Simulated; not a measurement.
**Hf3N4 at several levels of theory**

Method: DFT PBE, plane waves, PAW. The atoms stay where they are, in a cell that isn't relaxed at these levels; pressure is positive in compression. “Off” is scalar-relativistic.

```
CELL_PARAMETERS angstrom
1.70459 0.98415 8.41159
-1.70459 0.98415 8.41159
0.00000 -1.96830 8.41159
ATOMIC_POSITIONS crystal
Hf 0.22199 0.22199 0.22199
Hf 0.77801 0.77801 0.77801
Hf 0.00000 0.00000 0.00000
N 0.62189 0.62189 0.62189
N 0.86774 0.86774 0.86774
N 0.13226 0.13226 0.13226
N 0.37811 0.37811 0.37811
```

```
plane-wave cutoff : 420 eV
Γ-centred k-mesh  : 12×12×12
occupation rule   : Gaussian smearing, 0.02 eV
```

```json
{"spin–orbit coupling": "off", "gap on mesh (eV)": "1.10", "P (GPa)": "1.6", "largest force (eV/Å)": "0.069"}
{"spin–orbit coupling": "on", "gap on mesh (eV)": "1.11", "P (GPa)": "1.2", "largest force (eV/Å)": "0.053"}
```

Time and hardware: of two timed runs behind this (inputs of 7 atoms), the shorter took 2 min of wall time and the longer 9.2 min, on 2 threads of AMD EPYC (Zen 3) or Intel Xeon at 2.5 GHz (Skylake/Cascade Lake). The hosts were shared with other jobs. The program was a development build.
